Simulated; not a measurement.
# Ga2O3: H interstitial

Level of theory: DFT PBE, scalar-relativistic, plane waves, PAW. Run with 420 eV cutoff, 2×2×2 k-mesh, shifted by half a step, Gaussian smearing of 0.01 eV, collinear spin in charge 0 alone.

Host crystal, relaxed:

```
Ga O
1.0
     2.52881    1.46001    4.54087
    -2.52881    1.46001    4.54087
     0.00000   -2.92002    4.54087
Ga O
4 6
Direct
  0.85584 0.85584 0.85584
  0.64416 0.64416 0.64416
  0.14416 0.14416 0.14416
  0.35584 0.35584 0.35584
  0.75000 0.44687 0.05313
  0.44687 0.05313 0.75000
  0.05313 0.75000 0.44687
  0.25000 0.55313 0.94687
  0.94687 0.25000 0.55313
  0.55313 0.94687 0.25000
```

Supercell of 40 atoms, rows in host cell vectors: 1 1 -1; -1 1 1; 1 -1 1. Atoms relax at the host's cell, keeping the symmetry that the supercell leaves at the site. The cell is small, so energies carry finite-size errors of tenths of an eV. The host's Kohn–Sham gap is 2.40 eV. Atoms are taken from and returned to the elements' standard states. Charged cells are corrected for image charges with the computed static dielectric tensor (mean 16.4) and aligned with the host's potential at far atoms (alignment terms reach 0.10 eV; the program doubts the alignment in some charges, where it is up to 0.10 eV). No band-filling term is added, and the Fermi level counts from the host's valence band top.

Defect: H interstitial set at (0.000, 0.000, 0.000) of the host cell. Before relaxation its nearest neighbours are 2 Ga at 1.96 Å, 6 O at 2.10 Å.

```json
{"charge": "+1", "E_f at the valence band top (eV)": "1.10", "over the neutral state (eV)": "-2.02", "moment (μB)": "0.00", "largest move (Å)": "0.16", "atoms near the site": "6 O at 2.03 Å, 2 Ga at 2.12 Å"}
{"charge": "0", "E_f at the valence band top (eV)": "3.12", "over the neutral state (eV)": "0.00", "moment (μB)": "1.00", "largest move (Å)": "0.06", "atoms near the site": "2 Ga at 1.97 Å, 6 O at 2.16 Å"}
{"charge": "-1", "E_f at the valence band top (eV)": "5.69", "over the neutral state (eV)": "2.57", "moment (μB)": "0.00", "largest move (Å)": "0.26", "atoms near the site": "2 Ga at 1.70 Å, 6 O at 2.25 Å"}
```

Among the charges computed the stable one is +1 at the valence band top, changing to 0 at 2.02 eV. Other sites of the defect weren't tried.

Timing: 7 of the runs behind this (inputs of 2 to 41 atoms) needed 3.1 to 43 s of wall time each (median 27 s), on 1 to 4 threads of Arm Neoverse V2 or Intel Xeon Platinum 8375C (Ice Lake), where recorded. Among them: PBE single point (40 atoms), 3.1 s on 4 threads; PBE relaxation (3 runs, 41 atoms), 24 to 43 s each on 4 threads. Launch command of the longest: `dft run input.yaml --threads 4 --pin off --max-ram 10240MiB --backend cpu --events-out ev --progress --plain --runs-dir out`. The times give a sense of scale, and aren't a controlled comparison. Some machines were shared, so the times are rough. The program was a development build.
